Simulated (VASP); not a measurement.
The system is ScTe.

```
Te Sc
1.0
     4.09690    0.00000    0.00000
    -2.04845    3.54802    0.00000
     0.00000    0.00000   13.60200
Te Sc
4 4
Cartesian
  0.0000 0.0000 6.8010
  0.0000 0.0000 0.0000
  2.0485 1.1827 10.2015
  0.0000 2.3653 3.4005
  2.0485 1.1827 5.1919
  0.0000 2.3653 11.9929
  2.0485 1.1827 1.6091
  0.0000 2.3653 8.4101
```

- Program: VASP 6.6.1
- Task: relaxation of cell and atoms
- Functional: PBE
- Potentials or basis: VASP PAW PBE potentials, release 54 (Te, Sc_sv)
- Cutoff: 600 eV
- k mesh: 8 × 8 × 2
- Occupations: fermi-dirac, width 0.05 eV
- Spin: no spin polarisation

At the start: pressure 2.3 GPa; volume 24.71 Å³/atom.

Question: How do energy, volume and symmetry change on relaxing?

Answer: Over 10 steps the energy falls by 6.2 meV/atom and the volume is 25.56 Å³/atom (+3.4 %); space group P6_3/mmc (No. 194, to 0.05 Å).

Step by step:
| step | energy change (eV) | largest force (eV/Å) | pressure (GPa) | volume (Å³) |
| --- | --- | --- | --- | --- |
| 1 | 0.0000 | 0.0357 | 2.34 | 197.72 |
| 2 | -0.0358 | 0.0351 | -1.11 | 208.23 |
| 3 | -0.0488 | 0.0351 | -0.01 | 204.54 |
| 4 | -0.0487 | 0.0349 | -0.05 | 204.68 |
| 5 | -0.0491 | 0.0295 | -0.05 | 204.67 |
| 6 | -0.0497 | 0.0139 | -0.05 | 204.63 |
| 7 | -0.0495 | 0.0133 | -0.04 | 204.55 |
| 8 | -0.0498 | 0.0031 | -0.04 | 204.60 |
| 9 | -0.0498 | 0.0002 | 0.08 | 204.20 |
| 10 | -0.0499 | 0.0023 | 0.01 | 204.45 |

Final structure:
```xyz
8
Lattice="4.1310 0.0000 0.0000 -2.0655 3.5776 0.0000 0.0000 0.0000 13.8336" Properties=species:S:1:pos:R:3 pbc="T T T"
Te    0.0000    0.0000    6.9168
Te    0.0000    0.0000    0.0000
Te    2.0655    1.1925   10.3752
Te    0.0000    2.3850    3.4584
Sc    2.0655    1.1925    5.2688
Sc    0.0000    2.3850   12.1856
Sc    2.0655    1.1925    1.6480
Sc    0.0000    2.3850    8.5648
```

Time and hardware: the PBE cell relaxation behind this (8 atoms in its input) took 31 min on one MPI rank of Intel Xeon Platinum 8488C (Sapphire Rapids). Launch command: `mpirun -np 1 vasp_std > vasp.out`. The host was shared with other jobs.
